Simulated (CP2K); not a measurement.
# MgS (Niningerite) under changes of volume

One of the cells (17.609 Å³/atom); the others are scaled copies at fixed shape and fractional positions:

```xyz
2
Lattice="3.6793 0.0000 0.0000 1.8396 3.1864 0.0000 1.8396 1.0621 3.0041" Properties=species:S:1:pos:R:3 pbc="T T T"
S     3.6793    2.1242    1.5021
Mg    0.0000    0.0000    0.0000
```

| Property | Result |
| --- | --- |
| Program | CP2K 2026.2 |
| Functional | r2SCAN |
| Potentials or basis | POTENTIAL_UZH S GTH-SCAN-q6, Mg GTH-SCAN-q10; TZVP-MOLOPT-SCAN-GTH basis |
| Density cutoff | 19048 eV |
| k mesh | 9 × 9 × 9 |
| Occupations | fermi-dirac, width 0.01 eV |
| Spin | no spin polarisation |

```csv
volume (Å³/atom),energy over the lowest point (meV/atom),pressure (GPa),gap on the mesh (eV)
16.553,22.19,6.9,3.75
16.905,9.68,4.8,3.70
17.257,?,?,?
17.609,0.53,1.0,3.61
17.962,0.00,-0.5,3.56
18.666,8.42,-3.2,3.47
```

Question: What does the run at 17.257 Å³/atom give?

Answer: Energy over the lowest point 4.68 meV/atom; pressure 2.8 GPa; gap on the mesh 3.65 eV.

Worked out: A Birch-Murnaghan fit of order 3 (a polynomial in V^(-2/3)) to the other rows has its minimum at 17.74 Å³/atom with B0 = V·E''(V) = 69 GPa (rough, since the energies scatter). It gives 2.93 meV/atom at 17.257 Å³/atom, against the run's 4.68, and -dE/dV = 2.2 GPa, against 2.8. A straight line through the other rows of the gap, of slope -2.32 eV per unit of ln V, gives 3.65 eV, against the run's 3.65.

Energies are extrapolated to zero smearing.

Caveats: an odd mesh through Γ misses points on the zone boundary, where band edges often lie; the basis of atomic orbitals isn't converged, which shifts pressures, moduli and gaps; the run breaks the cell's symmetry a little (some runs).

Run times: 6 timed runs behind this (r2SCAN single point; inputs of 2 atoms) took 38 to 72 s of wall time each (median 56 s), on one thread of Intel Xeon 6975P-C (Granite Rapids). Launch command: `OMP_NUM_THREADS=1 cp2k.psmp -i mgs_eos.inp -o mgs_eos.out`. The hosts were shared, so the times are rough.
